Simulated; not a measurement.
# NbW: the effect of functional

The system is NbW.

```
W Nb
1.0
     1.60657   -2.25837    0.00000
     1.60657    2.25837    0.00000
     0.00000    0.00000    4.56763
W Nb
1 1
Direct
  0.50000 0.50000 0.50000
  0.00000 0.00000 0.00000
```

The cell comes from a database or a generator and needn't be the stable form of this composition.

The cell isn't the ideal one: volume scaled by 0.98.

Alike in all runs:

| Item | Value |
| --- | --- |
| Program | unnamed code |
| Task | single point |
| Potentials or basis | all-electron LAPW, scalar-relativistic |
| Cutoff | 278 eV (chosen from the basis error) |
| Basis error allowed | 0.001 eV/atom |
| k mesh | 10 × 10 × 6 |
| Occupations | fermi-dirac, width 0.05 eV |
| Spin | no spin polarisation |

Question: One run gave: pressure -6.9 GPa. Which functional did it use?
A. PBEsol
B. LDA
C. r2SCAN

Answer: B.

```tsv
functional	pressure (GPa)
LDA	-6.9
PBEsol	-2.1
r2SCAN	2.8
```

Timing: 3 timed runs behind this (inputs of 2 atoms) needed 42 s to 1.9 min of wall time each, on one thread of AMD EPYC 7R43 (Zen 3) or Intel Xeon at 2.5 GHz (Skylake/Cascade Lake). The hosts were shared with other jobs. The program was a development build.
